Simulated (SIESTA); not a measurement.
The system is NbB2.

```
CELL_PARAMETERS angstrom
3.08600 0.00000 0.00000
-1.54300 2.67255 0.00000
0.00000 0.00000 3.30600
ATOMIC_POSITIONS crystal
Nb 0.00000 0.00000 0.00000
B 0.66667 0.33333 0.50000
B 0.33333 0.66667 0.50000
```

Base run:

```yaml
Program: SIESTA 5.4.2
Functional: PBEsol
Potentials_or_basis: PseudoDojo 0.4 standard (PBEsol files)
Basis: DZP (energy shift 0.003 Ry; two zetas on semicore shells)
Grid_cutoff: 800 Ry
Energy_shift: 0.003 Ry
k_mesh: 10 × 10 × 8
Occupations: fermi-dirac, width 0.05 eV
Spin: no spin polarisation
```

Its results: band gap on the k mesh none (metal or under the smearing width); pressure 2.8 GPa.

Question: The run is repeated on the same cell with these changes: functional from PBEsol to LDA; potentials or basis from PseudoDojo 0.4 standard (PBEsol files) to PseudoDojo 0.4 standard (LDA files). What comes out?

Answer: Band gap on the k mesh none (metal or under the smearing width); pressure -3.0 GPa.

Caveats: the basis of atomic orbitals isn't converged, which shifts pressures, moduli and gaps.

Not every run made on this cell is shown here.

One of the runs behind this, the PBEsol single point (3 atoms in its input), took 2.3 min of wall time on one thread of AMD EPYC 9R45 (Zen 5). The command was `siesta < NbB2.fdf > NbB2.out 2>&1`. The host was shared, so the time is rough.
